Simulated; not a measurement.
Wanted: the native input for a run.

* Task: band structure
* Functional: PBEsol
* Potentials or basis: all-electron PAW datasets made for the crystal
* Cutoff: 360 eV (chosen from the basis error)
* k mesh: 9 × 9 × 7
* Occupations: fermi-dirac, width 0.05 eV
* Spin: no spin polarisation

The system is CdO2.

```xyz
3
Lattice="3.4762 0.0000 0.0000 -1.7381 3.0105 0.0000 0.0000 0.0000 4.1481" Properties=species:S:1:pos:R:3 pbc="T T T"
Cd    0.0000    0.0000    0.0000
O     0.0000    2.0070    1.0130
O     1.7381    1.0035    3.1350
```

The cell comes from a database or a generator and needn't be the stable form of this composition.

These files were run (other wordings do the same):

input.yaml

```yaml
crystal:
  lattice:
    - [3.4762295762, 0.0, 0.0]
    - [-1.7381147881, 3.0105031223, 0.0]
    - [0.0, 0.0, 4.148076]
  atoms:
    - { symbol: Cd, position: [0.0, 0.0, 0.0] }
    - { symbol: O, position: [0.3333333333, 0.6666666667, 0.244219] }
    - { symbol: O, position: [0.6666666667, 0.3333333333, 0.755781] }
kpoints:
  mp_grid: { grid: [9, 9, 7] }
  band_path:
    path:
      - [0.0, 0.0, 0.0]
      - [0.5, 0.0, 0.0]
      - [0.3333333333, 0.3333333333, 0.0]
      - [0.0, 0.0, 0.0]
      - [0.0, 0.0, 0.5]
      - [0.5, 0.0, 0.5]
      - [0.3333333333, 0.3333333333, 0.5]
      - [0.0, 0.0, 0.5]
    npoints: 10
scf:
  occupations: { method: fermi_dirac, width: 0.05 }
hamiltonian:
  xc: pbesol
  pseudopotentials: { kind: all_electron, datasets: crystal }
output:
  forces: true
  stress: true
  eigenvalues: true
```

Potentials or basis: all-electron PAW datasets made for the crystal.

Launch:

```bash
$ dft run input.yaml --threads 2 --pin off --max-ram 8192MiB --backend cpu --events-out ev --progress --plain --runs-dir out
```

Results of the run:

```json
{"Pressure": "-10.5 GPa", "Largest force": "0.310 eV/Å", "Band gap along the path": "none (metal or under the smearing width)"}
```

Run time: 9.5 s on 2 threads of Arm Neoverse V2 (shared host), peak memory 0.58 GiB.
